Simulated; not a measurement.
The system is YSi.

```
Y Si
1.0
     2.14330   -5.28377    0.00000
     2.14330    5.28377    0.00000
     0.00000    0.00000    3.83365
Y Si
2 2
Cartesian
  2.1433 -3.7977 0.9584
  2.1433 3.7977 2.8752
  2.1433 -0.7981 0.9584
  2.1433 0.7981 2.8752
```

The cell is a database's computed one.

- Program: an electronic-structure code
- Task: relaxation of cell and atoms
- Functional: LDA
- Potentials or basis: built-in PAW
- Cutoff: 420 eV (not typed: the program's choice for these potentials)
- k mesh: 7 × 7 × 7
- Occupations: fermi-dirac, width 0.05 eV
- Spin: no spin polarisation
- Hubbard terms: Y d U = 6.2 eV

At the start: volume 21.71 Å³/atom.

Q: How do energy, volume and symmetry change on relaxing?

A: It ends after 7 steps and the volume is 22.87 Å³/atom (+5.4 %); space group Cmcm (No. 63, to 0.05 Å).

Step by step:
```tsv
step	energy change (eV)	largest force (eV/Å)	volume (Å³)
1	0.0000	0.2808	86.83
2	-0.0333	0.2785	93.17
3	-0.0558	0.1056	91.36
4	-0.0583	0.0714	91.40
5	-0.0602	0.0120	91.38
6	-0.0602	0.0046	91.50
7	-0.0609	0.0046	91.50
```

Final structure:
```
CELL_PARAMETERS angstrom
2.16280 -5.39556 0.00000
2.16280 5.39556 0.00000
0.00000 0.00000 3.92031
ATOMIC_POSITIONS crystal
Y 0.85961 0.14039 0.25000
Y 0.14039 0.85961 0.75000
Si 0.57931 0.42069 0.25000
Si 0.42069 0.57931 0.75000
```

Caveat: the plane-wave basis is chosen anew once the cell has moved, so the energies of steps on either side of that aren't comparable; the PAW data sets come from PBE, with cores solved anew for the run's functional, which leaves a small shift of forces and pressure; the U is typed as a test and isn't derived for this compound.

Timing: the LDA+U cell relaxation behind this (4 atoms in its input) took 66 s of wall time on 2 threads of Intel Xeon at 2.5 GHz (Skylake/Cascade Lake), with a peak memory of 0.54 GiB. Command: `dft run input.yaml --threads 2 --pin off --max-ram 5120MiB --backend cpu --events-out ev --progress --plain --runs-dir out`. The host was shared, and the program was a development build.
